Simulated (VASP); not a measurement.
## SiO2: relaxation of cell and atoms with PBE

The system is SiO2.

```
CELL_PARAMETERS angstrom
4.91497 0.00000 0.00000
-2.45748 4.25649 0.00000
0.00000 0.00000 5.43130
ATOMIC_POSITIONS crystal
Si 0.46891 0.00000 0.33333
Si 0.00000 0.46891 0.66667
Si 0.53109 0.53109 0.00000
O 0.85583 0.58661 0.88178
O 0.73078 0.14417 0.54844
O 0.41339 0.26922 0.21511
O 0.14417 0.73078 0.45156
O 0.58661 0.85583 0.11822
O 0.26922 0.41339 0.78489
```

The cell comes from a database or a generator and needn't be the stable form of this composition.

| Quantity | Value |
| --- | --- |
| Program | VASP 6.6.1 |
| Task | relaxation of cell and atoms |
| Functional | PBE |
| Potentials or basis | VASP PAW PBE potentials, release 64 (Si, O) |
| Cutoff | 600 eV |
| k mesh | 6 × 6 × 4 |
| Occupations | gaussian, width 0.02 eV |
| Spin | no spin polarisation |
| Ladder | gaps |
| Further INCAR settings | ALGO = Fast; EDIFF = 1e-06; IBRION = 2; EDIFFG = -0.005; NSW = 60; ISIF = 3 |

The relaxed volume is 13.33 Å³/atom, the relaxed cell is a = 5.016 Å, b = 5.016 Å, c = 5.506 Å, α = 90.00°, β = 90.00°, γ = 120.00° and the space group after relaxing (to 0.05 Å) is P3_121 (No. 152). The energy gained by relaxing is 7.4 meV/atom and the ionic steps are 31. The pressure after relaxing is 0.0 GPa and the largest force after relaxing is 0.005 eV/Å. The band gap on the k mesh is 5.69 eV, indirect (least direct gap 6.02 eV).

Forces on the atoms (eV/Å):
```
Si  -0.001  0.000  0.000
Si   0.001 -0.001  0.000
Si   0.001  0.001  0.000
O   -0.001  0.000 -0.005
O    0.001  0.000 -0.005
O    0.000 -0.001 -0.005
O    0.000  0.001  0.005
O    0.001  0.000  0.005
O   -0.001  0.000  0.005
```

Step by step:
```csv
step,energy change (eV),largest force (eV/Å),pressure (GPa),volume (Å³)
1,0.0000,0.2758,5.40,113.63
2,0.0506,0.4858,-6.60,120.77
3,-0.0518,0.0594,0.01,116.52
4,-0.0518,0.0541,0.15,116.47
5,-0.0528,0.0517,0.13,116.61
6,-0.0550,0.0626,0.08,117.02
7,-0.0565,0.1170,-0.04,117.86
8,-0.0570,0.0886,-0.05,117.94
9,-0.0574,0.0661,-0.06,118.05
10,-0.0575,0.0917,-0.05,118.11
11,-0.0579,0.0835,-0.05,118.14
12,-0.0591,0.0589,-0.05,118.23
13,-0.0611,0.0447,-0.05,118.41
14,-0.0627,0.0909,-0.02,118.78
15,-0.0634,0.0864,0.07,118.88
16,-0.0634,0.0892,0.07,118.88
17,-0.0641,0.0732,0.09,118.98
18,-0.0650,0.0476,0.13,119.13
19,-0.0656,0.0230,0.22,119.45
20,-0.0658,0.0292,-0.07,119.70
21,-0.0658,0.0295,-0.04,119.69
22,-0.0660,0.0217,0.00,119.73
23,-0.0662,0.0115,0.09,119.86
24,-0.0662,0.0123,-0.10,120.03
25,-0.0662,0.0095,-0.04,119.97
26,-0.0662,0.0089,0.00,119.95
27,-0.0662,0.0093,-0.02,119.96
28,-0.0662,0.0107,-0.02,119.97
29,-0.0662,0.0157,-0.02,119.97
30,-0.0662,0.0116,-0.01,119.97
31,-0.0663,0.0047,0.01,119.96
```

Final structure:
```yaml
crystal:
  lattice:
    - [5.01583, 0.00000, 0.00000]
    - [-2.50792, 4.34384, 0.00000]
    - [0.00000, 0.00000, 5.50600]
  atoms:
    - { symbol: Si, position: [0.47576, 0.00000, 0.33333] }
    - { symbol: Si, position: [0.00000, 0.47576, 0.66667] }
    - { symbol: Si, position: [0.52424, 0.52424, 0.00000] }
    - { symbol: O, position: [0.84252, 0.58537, 0.87304] }
    - { symbol: O, position: [0.74285, 0.15748, 0.53970] }
    - { symbol: O, position: [0.41463, 0.25715, 0.20637] }
    - { symbol: O, position: [0.15748, 0.74285, 0.46030] }
    - { symbol: O, position: [0.58537, 0.84252, 0.12696] }
    - { symbol: O, position: [0.25715, 0.41463, 0.79363] }
```

Levels at points of the mesh, in eV from the valence-band top:
```csv
k point,band 22,band 23,band 24,band 25,band 26,band 27
"(0.00, 0.00, 0.00)",-0.52,-0.33,-0.33,5.69,9.08,9.08
"(0.50, 0.00, 0.00)",-0.79,-0.26,-0.02,7.85,8.63,9.44
"(0.00, 0.00, 0.50)",-0.14,-0.14,-0.12,7.59,7.59,8.79
"(0.50, 0.00, 0.50)",-0.77,-0.60,-0.21,8.40,8.96,9.42
```

It took 15 min on 4 MPI ranks on Intel(R) Xeon(R) Platinum 8375C CPU @ 2.90GHz (Ice Lake) (shared host), peak memory 0.32 GiB a rank.

A k mesh can miss the band edges.
